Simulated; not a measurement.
A relaxation computed with an electronic-structure code, from input to last step.

```yaml
crystal:
  lattice:
    - [6.2172904923, 0.0, 0.0]
    - [0.0, 3.0109938011, 3.1525745087]
    - [0.0, -3.0109938011, 3.1525745087]
  atoms:
    - { symbol: S, position: [0.0, -0.0026678428, -0.0026678428] }
    - { symbol: S, position: [0.5, 0.4973321572, 0.4973321572] }
    - { symbol: O, position: [0.1372842617, 0.2718104841, 0.9668573587] }
    - { symbol: O, position: [0.8627157383, 0.9668573587, 0.2718104841] }
    - { symbol: O, position: [0.3627157383, 0.7718104841, 0.4668573587] }
    - { symbol: O, position: [0.6372842617, 0.4668573587, 0.7718104841] }
basis:
  ecutwfc: 420
kpoints:
  mp_grid: { grid: [4, 6, 6] }
hamiltonian:
  xc: pbe
  dispersion: d3bj
scf:
  occupations: { method: gaussian, width: 0.02 }
output:
  forces: true
  stress: true
  eigenvalues: true
relax:
  adjacent_minimum: "off"
  f_tol: 0.01
  max_steps: 30
  cell: { stress_tol: 0.1, fix: [volume] }
```

```bash
dft run input.yaml --threads 1 --pin off --max-ram 2560MiB --backend cpu --events-out ev --progress --plain --runs-dir out
```

Computed with DFT PBE+D3(BJ), scalar-relativistic, plane waves, PAW.

The volume is held at 1.06 times that of the relaxed cell.

Of 6 frames 5 are shown, positions in Å and forces in eV/Å; the SCF threshold varies from step to step. Steps run on the plane waves of an earlier cell, with a Pulay correction in the pressure. The basis is chosen afresh for the last frame, the zero of the energies, and at times for earlier ones too; energy and pressure step there, also at an unchanged geometry.

```xyz
6
Lattice="6.2173 0.0000 0.0000 0.0000 3.0110 3.1526 0.0000 -3.0110 3.1526" Properties=species:S:1:pos:R:3:forces:R:3 pbc="T T T" step=1 free_energy_over_end_meV_per_atom=3.64 pressure_GPa=-2.39
S     0.0000    0.0000   -0.0168    0.0000    0.0000    0.7668
S     3.1086    0.0000    3.1358    0.0000    0.0000    0.7668
O     0.8535   -2.0928    3.9050   -0.4477   -0.4809   -0.3834
O     5.3638    2.0928    3.9050    0.4477    0.4809   -0.3834
O     2.2551    0.9182    3.9050    0.4477   -0.4809   -0.3834
O     3.9622   -0.9182    3.9050   -0.4477    0.4809   -0.3834
6
Lattice="6.2187 0.0000 0.0000 0.0000 3.0092 3.1538 0.0000 -3.0092 3.1538" Properties=species:S:1:pos:R:3:forces:R:3 pbc="T T T" step=2 free_energy_over_end_meV_per_atom=1.26 pressure_GPa=-1.56
S     0.0000    0.0000   -0.0148    0.0000    0.0000    0.4706
S     3.1093    0.0000    3.1390    0.0000    0.0000    0.4706
O     0.8488   -2.0937    3.9055   -0.2604   -0.2814   -0.2353
O     5.3699    2.0937    3.9055    0.2604    0.2814   -0.2353
O     2.2605    0.9155    3.9055    0.2604   -0.2814   -0.2353
O     3.9581   -0.9155    3.9055   -0.2604    0.2814   -0.2353
6
Lattice="6.2207 0.0000 0.0000 0.0000 3.0064 3.1557 0.0000 -3.0064 3.1557" Properties=species:S:1:pos:R:3:forces:R:3 pbc="T T T" step=3 free_energy_over_end_meV_per_atom=0.02 pressure_GPa=-0.31
S     0.0000    0.0000   -0.0114    0.0000    0.0000    0.0082
S     3.1104    0.0000    3.1443    0.0000    0.0000    0.0082
O     0.8488   -2.1007    3.9061    0.0179    0.0206   -0.0042
O     5.3719    2.1007    3.9061   -0.0179   -0.0206   -0.0042
O     2.2615    0.9057    3.9061   -0.0179    0.0206   -0.0042
O     3.9592   -0.9057    3.9061    0.0179   -0.0206   -0.0042
6
Lattice="6.2190 0.0000 0.0000 0.0000 3.0069 3.1560 0.0000 -3.0069 3.1560" Properties=species:S:1:pos:R:3:forces:R:3 pbc="T T T" step=4 free_energy_over_end_meV_per_atom=0.02 pressure_GPa=-0.36
S     0.0000    0.0000   -0.0112    0.0000    0.0000    0.0210
S     3.1095    0.0000    3.1448    0.0000    0.0000    0.0210
O     0.8467   -2.0986    3.9064    0.0048    0.0053   -0.0105
O     5.3723    2.0986    3.9064   -0.0048   -0.0053   -0.0105
O     2.2628    0.9084    3.9064   -0.0048    0.0053   -0.0105
O     3.9562   -0.9084    3.9064    0.0048   -0.0053   -0.0105
6
Lattice="6.2170 0.0000 0.0000 0.0000 3.0074 3.1565 0.0000 -3.0074 3.1565" Properties=species:S:1:pos:R:3:forces:R:3 pbc="T T T" step=6 free_energy_over_end_meV_per_atom=0.00 pressure_GPa=-0.36
S     0.0000    0.0000   -0.0101    0.0000    0.0000   -0.0053
S     3.1085    0.0000    3.1464    0.0000    0.0000   -0.0053
O     0.8470   -2.0981    3.9065   -0.0009   -0.0008    0.0027
O     5.3700    2.0981    3.9065    0.0009    0.0008    0.0027
O     2.2615    0.9093    3.9065    0.0009   -0.0008    0.0027
O     3.9555   -0.9093    3.9065   -0.0009    0.0008    0.0027
```

It took 58 s on 1 thread of Arm Neoverse V2, on a shared host, peak memory 0.37 GiB.